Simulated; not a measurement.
## MgSe (F-43m): G0W0 against its settings

MgSe (F-43m) from a database of computed structures, relaxed with r2SCAN; one-shot G0W0 without spin-orbit coupling. No spin polarisation and no zero-point or thermal motion.

```cif
data_structure
_symmetry_space_group_name_H-M 'F-43m'
_symmetry_Int_Tables_number 216
_cell_length_a 5.9471
_cell_length_b 5.9471
_cell_length_c 5.9471
_cell_angle_alpha 90.000
_cell_angle_beta 90.000
_cell_angle_gamma 90.000
_cell_volume 210.34
loop_
_atom_site_label
_atom_site_type_symbol
_atom_site_symmetry_multiplicity
_atom_site_Wyckoff_symbol
_atom_site_fract_x
_atom_site_fract_y
_atom_site_fract_z
_atom_site_occupancy
Mg1 Mg 4 a 0.00000 0.00000 0.00000 1
Se1 Se 4 d 0.25000 0.25000 0.75000 1
```

Gaps are read over the mesh points alone. G0W0 here is at a finite number of bands, screening cutoff and k mesh, not at the basis limit.
```tsv
start	potentials	frequency model	mesh	empty bands	screening cutoff (eV)	Kohn-Sham gap (eV)	G0W0 gap (eV)	rough cost
PBE	PAW	contour deformation	4×4×4	85	80	2.64	3.98	14 core-seconds
PBE	PAW	contour deformation	4×4×4	197	140	2.64	4.09	60 core-seconds
PBE	PAW	contour deformation	4×4×4	363	210	2.64	4.13	4 core-minutes
HSE06	PAW	contour deformation	4×4×4	197	140	3.63	4.60	2 core-minutes
LDA	PAW	contour deformation	4×4×4	197	140	2.37	3.93	60 core-seconds
r2SCAN	PAW	contour deformation	4×4×4	197	140	3.33	4.44	80 core-seconds
PBE	PAW	Godby-Needs pole	4×4×4	197	140	2.64	4.10	60 core-seconds
PBE	PAW	contour deformation	6×6×6	85	80	2.65	4.00	80 core-seconds
PBE	norm-conserving	contour deformation	4×4×4	197	140	2.63	4.06	2.3 core-minutes
```

The quasiparticle gap on this mesh is 4.13 eV (direct at Γ), against 2.64 eV from PBE: +1.49 eV. Renormalisation factors Z lie between 0.76 and 0.81.

Raising bands and cutoff together moves the gap by +0.11 eV (80 to 140 eV), then +0.04 eV (140 to 210 eV); the last step is still large, so the basis limit isn't reached. Starting from HSE06 (3.63 eV against PBE's 2.64 eV) gives 4.60 eV, +0.51 eV from G0W0@PBE at the same screening cutoff. Starting from LDA (2.37 eV against PBE's 2.64 eV) gives 3.93 eV, -0.16 eV from G0W0@PBE at the same screening cutoff. Starting from r2SCAN (3.33 eV against PBE's 2.64 eV) gives 4.44 eV, +0.35 eV from G0W0@PBE at the same screening cutoff. The Godby-Needs plasmon pole differs from contour deformation by +0.01 eV. A 6×6×6 mesh in place of 4×4×4 changes the opening over PBE by +0.01 eV (the gap on the mesh by +0.02 eV). Norm-conserving potentials (wave cutoff 1170 eV against 420 eV) shift the quasiparticle gap by -0.03 eV and the PBE gap by -0.01 eV. r2SCAN runs take a wave cutoff of 500 eV.

Hardware used for the timed runs behind this: 2 threads of Arm Neoverse V1. The hosts were shared, and the program was a development build.
